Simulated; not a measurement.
## Sr3V2O8 — coordination and 87Sr quadrupole coupling

Cell: a computed structure from the Materials Project (it need not be an observed phase).

Space group R-3m:H (No. 166); a = 5.6195, c = 20.1660 Å, γ = 120.00°.

| site | Wyckoff | site symmetry | x | y | z |
| --- | --- | --- | --- | --- | --- |
| Sr1 | 6c | 3m | 0.0000 | 0.0000 | 0.7982 |
| Sr3 | 3a | -3m | 0.0000 | 0.0000 | 0.0000 |
| V | 6c | 3m | 0.0000 | 0.0000 | 0.5939 |
| O6 | 18h | .m | 0.1664 | 0.8336 | 0.5651 |
| O11 | 6c | 3m | 0.0000 | 0.0000 | 0.3216 |

One atom of each set is listed; the run and its k-mesh use a cell of 13 atoms with edges of 7.46, 7.46, 7.46 Å.

All values are calculated (DFT, r2SCAN, plane waves and PAW, scalar-relativistic, 500 eV cutoff, Γ-centred 5×5×5 k-points, Fermi–Dirac smearing 0.02 eV), not measured.

Q(87Sr) = 305.0 mb.

Task: Order the Sr environments from the weakest to the strongest quadrupole coupling.
A. Sr1: 10 O at 2.42–2.87 Å
B. Sr3: 6 O at 2.61 Å

Result: A (74.5 MHz, η = 0.00), B (89.7 MHz, η = 0.00).

An axis of threefold or higher order runs through Sr1 and Sr3, so V_zz lies along it and η is zero. Like point charges on the first shell alone (each adding as 1/d³) would give the same order.

The largest force is 0.4 eV/Å, so the atoms aren't at the calculated equilibrium and relaxing them would move these values. Without spin–orbit coupling (the program notes it for Sr) the gradients can shift by some per cent, and by up to a factor of two, as the program warns.

The run behind this (13 atoms in its input) took 48 s (wall time) on one thread of Arm Neoverse V2. The command was `dft run input.yaml --threads 1 --pin off --max-ram 2560MiB --backend cpu --events-out ev --progress --plain --runs-dir out`. The host was shared, and the program was a development build.
